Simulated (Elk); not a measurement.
**Where the states of YbO lie**

```
CELL_PARAMETERS angstrom
0.00000 2.37453 2.37453
2.37453 0.00000 2.37453
2.37453 2.37453 0.00000
ATOMIC_POSITIONS crystal
Yb 0.00000 0.00000 0.00000
O 0.50000 0.50000 0.50000
```

Structure from Materials Project entry mp-1216 (possibly hypothetical), not relaxed further.

Where the f shell is localised, expect the real compound to differ from this run without U.

Spin–orbit coupling is left out, though it moves levels of the heavy atoms by tenths of an eV or more.

Level of theory: DFT, PBE, all-electron APW+lo, Dirac cores, scalar-relativistic bands (Elk 11.2.3 with local patches).

Sampling and basis: a Γ-centred 10×10×10 k mesh, Fermi–Dirac smearing of 0.0272 eV, R·Kmax = 8 on the mean sphere radius, lmax = 10, no spin polarisation; no run of a second program bears this one out, and levels, gaps and moments can depend on Elk's basis and start.

States per eV and cell, averaged over 0.6 eV, from -5.5 to 3.5 eV, with energies (bin centres) from the Fermi level; empty bins are left out. The partial columns, the largest 4 alone, are parts inside the muffin-tin spheres by angular momentum, or the part between the spheres (interstitial), summed over atoms of an element.

```json
{"E (eV)": "-5.3", "total": "4.51", "Yb f": "0.08", "O p": "2.76", "interstitial": "1.23", "Yb d": "0.26"}
{"E (eV)": "-4.8", "total": "1.75", "Yb f": "0.07", "O p": "1.11", "interstitial": "0.45", "Yb d": "0.06"}
{"E (eV)": "-1.3", "total": "0.02", "Yb f": "0.00", "O p": "0.00", "interstitial": "0.01", "Yb d": "0.01"}
{"E (eV)": "-0.7", "total": "9.90", "Yb f": "9.32", "O p": "0.02", "interstitial": "0.38", "Yb d": "0.17"}
{"E (eV)": "-0.1", "total": "14.37", "Yb f": "13.97", "O p": "0.08", "interstitial": "0.23", "Yb d": "0.07"}
{"E (eV)": "0.5", "total": "0.33", "Yb f": "0.14", "O p": "0.02", "interstitial": "0.09", "Yb d": "0.07"}
{"E (eV)": "1.0", "total": "0.52", "Yb f": "0.11", "O p": "0.04", "interstitial": "0.19", "Yb d": "0.15"}
{"E (eV)": "1.6", "total": "0.70", "Yb f": "0.09", "O p": "0.06", "interstitial": "0.28", "Yb d": "0.22"}
{"E (eV)": "2.2", "total": "1.14", "Yb f": "0.09", "O p": "0.13", "interstitial": "0.47", "Yb d": "0.39"}
{"E (eV)": "2.8", "total": "1.13", "Yb f": "0.06", "O p": "0.18", "interstitial": "0.46", "Yb d": "0.36"}
{"E (eV)": "3.3", "total": "1.06", "Yb f": "0.03", "O p": "0.16", "interstitial": "0.44", "Yb d": "0.31"}
```

Question: Which of the resolved shells contributes most within 0.3 eV of the Fermi level?

Answer: Yb f, with 97 % of all states there; O p follows with 1 %.

Question: Where is the centre of the filled Yb f states between -15 eV and the top of the filled states?

Answer: -0.41 eV from the Fermi level.

The Elk run behind this (2 atoms in its input) took 63 s (wall time) on one thread (processor not recorded).
